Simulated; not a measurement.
## YOF: pressure against volume

YOF, R-3m, a = 3.774 Å, c = 18.822 Å. The structure is a COD entry; whether it is the stable form wasn't checked. The program: PBEsol, PAW, 420 eV, Γ-centred 6×6×6 mesh on 6 atoms, Gaussian smearing 0.02 eV; no spin polarisation. Shape and atoms are relaxed at each volume; pressure is positive in compression.

| V (Å³/atom) | P (GPa) |
| --- | --- |
| 12.123 | 10.28 |
| 12.510 | 4.70 |
| 12.897 | 0.00 |
| 13.284 | ? |
| 13.671 | -7.11 |

**Question.** Take V0 = 12.897 Å³/atom, fit the third-order Birch–Murnaghan form to the other rows, and predict the missing pressure.

**Answer.** With the Eulerian strain f = ½[(V0/V)^(2/3) − 1] and y = P/[3f(1 + 2f)^(5/2)], the form is the line y = B0 + 1.5 B0 (B0′ − 4) f. Rows (f, y): 0.02106, 146.8; 0.01026, 145.1; -0.01905, 137.1. Means f = 0.004090, y = 143.00; Σ(Δf)² = 0.0008615, ΣΔfΔy = 0.2140; the slope is their ratio. y = 142.0 + 248.4 f GPa, so B0 = 142.0 GPa and B0′ = 4 + 2 × (248.4)/(3 × 142.0) = 5.17. At V = 13.284, f = -0.00976, y = 139.58 and P = -3.89 GPa. The run gave -3.94 GPa, so the fit is 0.05 GPa too high, a small miss on the scale of the series.

Wall-clock times with 6 atoms in the input, where recorded: PBEsol cell relaxation, 5.1 s on 4 threads of Arm Neoverse V1; PBEsol fixed-volume relaxation (4 runs), 17 to 19 s each on one thread of Arm Neoverse V2. This isn't a like-for-like benchmark. The hosts were shared with other jobs. The program was a development build.
